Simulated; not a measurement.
# LiHg: levels along high-symmetry lines

```xyz
2
Lattice="3.2870 0.0000 0.0000 0.0000 3.2870 0.0000 0.0000 0.0000 3.2870" Properties=species:S:1:pos:R:3 pbc="T T T"
Li    0.0000    0.0000    0.0000
Hg    1.6435    1.6435    1.6435
```

Atoms are numbered in the order listed.

Conventional cell: a = 3.287 Å, b = 3.287 Å, c = 3.287 Å, α = 90.00°, β = 90.00°, γ = 90.00°. Around Li (atom 1) lie 8 Hg at 2.85 Å. Around Hg (atom 2) lie 8 Li at 2.85 Å.

The cell is COD entry 9008816, as deposited and not checked against the literature; nothing was relaxed.

No spin–orbit coupling, which matters for the heavy atoms here.

Level of theory: DFT, r2SCAN, all-electron LAPW, scalar-relativistic.

Settings: a Γ-centred 12×12×12 k mesh, Fermi–Dirac smearing of 0.05 eV, basis error target 0.25 meV/atom, no spin polarisation.

Points in fractions of the reciprocal vectors of this cell: Γ (0, 0, 0), X (0, 0.5, 0), M (0.5, 0.5, 0), R (0.5, 0.5, 0.5). The path joins them by straight lines in the order Γ–X–M–Γ–R–X–R–M; legs that retrace an earlier one aren't tabulated. Energies are in eV from the Fermi level.

(1) Metal or insulator at this level of theory?

(2) Tabulate bands 15 to 21, counted from the lowest band of the run, along the path.

Answers

(1) No gap opens: metallic or semimetallic.

(2) 
```json
{"k (1/Å)": "0.00", "point": "Γ", "band 15": "-8.45", "band 16": "-7.21", "band 17": "-7.21", "band 18": "-7.21", "band 19": "5.46", "band 20": "5.46", "band 21": "5.46"}
{"k (1/Å)": "0.19", "point": "", "band 15": "-8.35", "band 16": "-7.25", "band 17": "-7.25", "band 18": "-7.20", "band 19": "4.42", "band 20": "5.68", "band 21": "5.68"}
{"k (1/Å)": "0.38", "point": "", "band 15": "-7.84", "band 16": "-7.37", "band 17": "-7.37", "band 18": "-7.19", "band 19": "2.42", "band 20": "6.32", "band 21": "6.32"}
{"k (1/Å)": "0.57", "point": "", "band 15": "-7.51", "band 16": "-7.51", "band 17": "-7.18", "band 18": "-6.92", "band 19": "0.33", "band 20": "7.32", "band 21": "7.32"}
{"k (1/Å)": "0.76", "point": "", "band 15": "-7.62", "band 16": "-7.62", "band 17": "-7.17", "band 18": "-5.75", "band 19": "-1.58", "band 20": "8.58", "band 21": "8.58"}
{"k (1/Å)": "0.96", "point": "X", "band 15": "-7.66", "band 16": "-7.66", "band 17": "-7.16", "band 18": "-4.93", "band 19": "-2.65", "band 20": "9.63", "band 21": "9.63"}
{"k (1/Å)": "1.15", "point": "", "band 15": "-7.74", "band 16": "-7.65", "band 17": "-7.21", "band 18": "-4.86", "band 19": "-2.50", "band 20": "7.75", "band 21": "9.11"}
{"k (1/Å)": "1.34", "point": "", "band 15": "-7.79", "band 16": "-7.63", "band 17": "-7.31", "band 18": "-4.62", "band 19": "-2.13", "band 20": "5.17", "band 21": "7.77"}
{"k (1/Å)": "1.53", "point": "", "band 15": "-7.60", "band 16": "-7.43", "band 17": "-7.28", "band 18": "-4.10", "band 19": "-1.67", "band 20": "2.68", "band 21": "6.72"}
{"k (1/Å)": "1.72", "point": "", "band 15": "-7.58", "band 16": "-7.53", "band 17": "-6.88", "band 18": "-3.13", "band 19": "-1.28", "band 20": "0.44", "band 21": "6.04"}
{"k (1/Å)": "1.91", "point": "M", "band 15": "-7.57", "band 16": "-7.57", "band 17": "-6.74", "band 18": "-1.99", "band 19": "-1.13", "band 20": "-1.13", "band 21": "5.79"}
{"k (1/Å)": "2.18", "point": "", "band 15": "-7.55", "band 16": "-7.54", "band 17": "-6.99", "band 18": "-3.93", "band 19": "-0.61", "band 20": "0.77", "band 21": "6.32"}
{"k (1/Å)": "2.45", "point": "", "band 15": "-7.51", "band 16": "-7.48", "band 17": "-7.45", "band 18": "-5.91", "band 19": "0.72", "band 20": "2.48", "band 21": "8.10"}
{"k (1/Å)": "2.72", "point": "", "band 15": "-7.70", "band 16": "-7.37", "band 17": "-7.33", "band 18": "-7.33", "band 19": "2.50", "band 20": "3.71", "band 21": "7.15"}
{"k (1/Å)": "2.99", "point": "", "band 15": "-8.33", "band 16": "-7.30", "band 17": "-7.26", "band 18": "-7.24", "band 19": "4.39", "band 20": "4.84", "band 21": "5.90"}
{"k (1/Å)": "3.26", "point": "Γ", "band 15": "-8.45", "band 16": "-7.21", "band 17": "-7.21", "band 18": "-7.21", "band 19": "5.46", "band 20": "5.46", "band 21": "5.46"}
{"k (1/Å)": "3.59", "point": "", "band 15": "-8.31", "band 16": "-7.30", "band 17": "-7.29", "band 18": "-7.29", "band 19": "4.60", "band 20": "4.60", "band 21": "5.25"}
{"k (1/Å)": "3.93", "point": "", "band 15": "-7.70", "band 16": "-7.53", "band 17": "-7.53", "band 18": "-6.85", "band 19": "3.29", "band 20": "3.29", "band 21": "4.70"}
{"k (1/Å)": "4.26", "point": "", "band 15": "-7.91", "band 16": "-7.41", "band 17": "-7.41", "band 18": "-4.68", "band 19": "2.48", "band 20": "2.48", "band 21": "3.98"}
{"k (1/Å)": "4.59", "point": "", "band 15": "-8.21", "band 16": "-6.93", "band 17": "-6.93", "band 18": "-1.66", "band 19": "2.29", "band 20": "2.29", "band 21": "3.31"}
{"k (1/Å)": "4.92", "point": "R", "band 15": "-8.33", "band 16": "-6.72", "band 17": "-6.72", "band 18": "1.10", "band 19": "2.37", "band 20": "2.37", "band 21": "2.37"}
{"k (1/Å)": "5.19", "point": "", "band 15": "-8.21", "band 16": "-6.92", "band 17": "-6.80", "band 18": "-0.87", "band 19": "1.33", "band 20": "2.93", "band 21": "3.44"}
{"k (1/Å)": "5.46", "point": "", "band 15": "-7.91", "band 16": "-7.39", "band 17": "-7.07", "band 18": "-2.95", "band 19": "-0.23", "band 20": "4.31", "band 21": "4.41"}
{"k (1/Å)": "5.73", "point": "", "band 15": "-7.87", "band 16": "-7.70", "band 17": "-7.42", "band 18": "-4.23", "band 19": "-1.51", "band 20": "5.58", "band 21": "6.44"}
{"k (1/Å)": "6.00", "point": "", "band 15": "-7.74", "band 16": "-7.73", "band 17": "-7.25", "band 18": "-4.79", "band 19": "-2.35", "band 20": "7.56", "band 21": "8.53"}
{"k (1/Å)": "6.27", "point": "X", "band 15": "-7.66", "band 16": "-7.66", "band 17": "-7.16", "band 18": "-4.93", "band 19": "-2.65", "band 20": "9.63", "band 21": "9.63"}
{"k (1/Å)": "7.62", "point": "R", "band 15": "-8.33", "band 16": "-6.72", "band 17": "-6.72", "band 18": "1.10", "band 19": "2.37", "band 20": "2.37", "band 21": "2.37"}
{"k (1/Å)": "7.81", "point": "", "band 15": "-8.27", "band 16": "-6.86", "band 17": "-6.72", "band 18": "0.05", "band 19": "1.78", "band 20": "1.78", "band 21": "3.93"}
{"k (1/Å)": "8.00", "point": "", "band 15": "-8.10", "band 16": "-7.23", "band 17": "-6.72", "band 18": "-0.96", "band 19": "0.72", "band 20": "0.72", "band 21": "5.69"}
{"k (1/Å)": "8.20", "point": "", "band 15": "-7.86", "band 16": "-7.68", "band 17": "-6.73", "band 18": "-1.58", "band 19": "-0.24", "band 20": "-0.24", "band 21": "5.74"}
{"k (1/Å)": "8.39", "point": "", "band 15": "-7.66", "band 16": "-7.66", "band 17": "-6.74", "band 18": "-1.90", "band 19": "-0.90", "band 20": "-0.90", "band 21": "5.78"}
{"k (1/Å)": "8.58", "point": "M", "band 15": "-7.57", "band 16": "-7.57", "band 17": "-6.74", "band 18": "-1.99", "band 19": "-1.13", "band 20": "-1.13", "band 21": "5.79"}
```

Time and hardware: the run behind this (2 atoms in its input) took 22 s of wall time on one thread of Arm Neoverse V1. Command: `dft run input.yaml --threads 1 --pin off --max-ram 2048MiB --backend cpu --events-out ev --progress --plain --runs-dir out`. The host was shared, and the program was a development build.
